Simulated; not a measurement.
## SnS: pressure against volume, fitted

```xyz
2
Lattice="0.0000 2.9000 2.9000 2.9000 0.0000 2.9000 2.9000 2.9000 0.0000" Properties=species:S:1:pos:R:3 pbc="T T T"
Sn    2.9000    2.9000    2.9000
S     0.0000    0.0000    0.0000
```

Atoms are numbered in the order listed.

The cell is COD entry 1537798, as deposited and not checked against the literature; nothing was relaxed.

Spin–orbit coupling is left out, though it moves levels of the heavy atoms by tenths of an eV or more.

Computed with DFT, PBE, all-electron LAPW, scalar-relativistic.

Numerical set-up: a Γ-centred 9×9×9 k mesh, Fermi–Dirac smearing of 0.03 eV, basis error target 0.5 meV/atom, no spin polarisation.

The cell is scaled evenly. Fractional coordinates are held (clamped ions).

| V (Å³/atom) | P (GPa) |
| --- | --- |
| 23.413 | 4.07 |
| 23.901 | 2.68 |
| 24.145 | 2.03 |
| 24.389 | 1.42 |
| 24.633 | 0.84 |
| 24.877 | 0.29 |
| 25.365 | -0.74 |
| 25.852 | -1.67 |

Question: Fit a third-order Birch–Murnaghan curve to the pressures.

Answer: P = (3B0/2)(y^(7/2) − y^(5/2))[1 + (3/4)(B0′ − 4)(y − 1)] with y = (V0/V)^(2/3) fits within 0.01 GPa for V0 = 25.008 Å³/atom, B0 = 53.8 GPa and B0′ = 4.16.

Question: Predict the pressure at the withheld volume, 22.926 Å³/atom.

Answer: There y = 1.0597, so the fit gives 5.61 GPa; the run gave 5.60 GPa.

Cost: 9 timed runs behind this (inputs of 2 atoms) needed 4.6 to 8.6 s of wall time each (median 6.1 s), on one thread of Intel Xeon Platinum 8488C (Sapphire Rapids), where recorded. Some hosts were shared with other jobs. The program was a development build.
